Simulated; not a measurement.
## Al$_{2}$O$_{3}$ (R-3), a vibration from a frozen displacement

The calculation used DFT LDA, scalar-relativistic, plane waves, PAW. The runs took a 420 eV cutoff, a Γ-centred 6×6×6 mesh and Gaussian smearing (0.05 eV). No spin polarisation. Energies are free energies at this smearing, counted from the undisturbed cell; pressure is positive in compression.

Zero of the scan (relaxed at this level; this form isn't the usual structure):

```
CELL_PARAMETERS angstrom
2.38566 1.37736 4.43090
-2.38566 1.37736 4.43090
0.00000 -2.75473 4.43090
ATOMIC_POSITIONS crystal
Al 0.00000 0.00000 0.00000
Al 0.50000 0.50000 0.50000
Al 0.69367 0.69367 0.69367
Al 0.30633 0.30633 0.30633
O 0.39552 0.10868 0.72085
O 0.89132 0.27915 0.60448
O 0.27915 0.60448 0.89132
O 0.72085 0.39552 0.10868
O 0.10868 0.72085 0.39552
O 0.60448 0.89132 0.27915
```

Atom 5 (O) is moved by x along the Cartesian unit vector (0.000, 0.000, 1.000); the cell and all other atoms stay fixed. The cell's volume is 87.36 Å³; the moved atoms weigh 15.999 u together and the others 187.921 u.

```
  x (Å)  ΔE (meV/cell) total force on the moved atoms along the move (eV/Å) pressure (GPa)
-0.2000         328.70                                                3.3351          3.5296
-0.1333         144.57                                                2.1912          2.1033
-0.0667          35.82                                                1.0798          0.9223
 0.0000           0.00                                                0.0000         -0.0100
 0.0333           8.79                                               -0.5263         -0.3801
 0.0667          35.06                                               -1.0455         -0.6863
 0.1000          78.37                                               -1.5544         -0.9265
 0.1333         138.49                                               -2.0549         -1.1012
 0.1667         215.39                                               -2.5483         -1.2103
 0.2000         308.32                                               -3.0319         -1.2528
```

Question: What frequency belongs to this motion?

Answer: The force constant is k = −dF/dx = 15.933 eV/Å², from the parabola through x = -0.0667, 0 and 0.0333. In every cell the moved atoms swing against the rest, so the mass is μ = m₁m₂/(m₁ + m₂) = 14.744 u, and ν̃ = 521.5 cm⁻¹ × √(|k|/μ) = 542 cm⁻¹. The pattern needn't be a normal mode: ν̃² is then a weighted mean of the squared nonzero frequencies at the zone centre of this cell, taken without macroscopic field, so it lies between the lowest and the highest of them.

Question: How far does the harmonic law reach?

Answer: At x = -0.200 Å, kx²/2 = 318.65 meV against the computed 328.70 meV (+3.2 %): the well is still close to harmonic there.

Cost: 10 of the runs behind this (LDA single point; inputs of 10 atoms) needed 2.8 to 13 s of wall time each (median 13 s), on 2 threads of AMD EPYC 7R43 (Zen 3) or virtual AMD Turin (Zen 5). Launch command: `dft run input.yaml --threads 2 --pin off --max-ram 5120MiB --backend cpu --events-out ev --progress --plain --runs-dir out`. The hosts were shared, and the program was a development build.
